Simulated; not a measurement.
Level of theory: DFT PBE, scalar-relativistic, plane waves, PAW. All cells share a 420 eV cutoff and Γ-centred k meshes spaced at most 0.3 Å⁻¹ (0.19 for metals, 2π included).

These are static lattice energies at zero pressure. Only the structures computed here compete, so a lower one can exist. For metals, differences of a few meV/atom aren't resolved. No run is spin-polarised.

6 distinct structures were compared, and only named types are asked about.

Which is lower for Mg2Si, the cotunnite or the Cu2Sb structure, and by how much?

The cotunnite structure, by 36 meV/atom. It takes 19.8 Å³/atom against 20.2.

Which is lower for Mg2Si, the fluorite or the cotunnite structure, and by how much?

The fluorite structure, by 56 meV/atom. It takes 21.5 Å³/atom against 19.8.

Which is lower for Mg2Si, the cotunnite or the rutile structure, and by how much?

The cotunnite structure, by 148 meV/atom. It takes 19.8 Å³/atom against 24.8.

Cost: 14 of the runs behind this (PBE cell relaxation; inputs of 2 to 12 atoms) needed 1.9 s to 7.1 min of wall time each (median 14 s), on 1 to 2 threads of various Arm Neoverse and Intel Xeon processors (where recorded). Some hosts were shared, and the program was a development build.
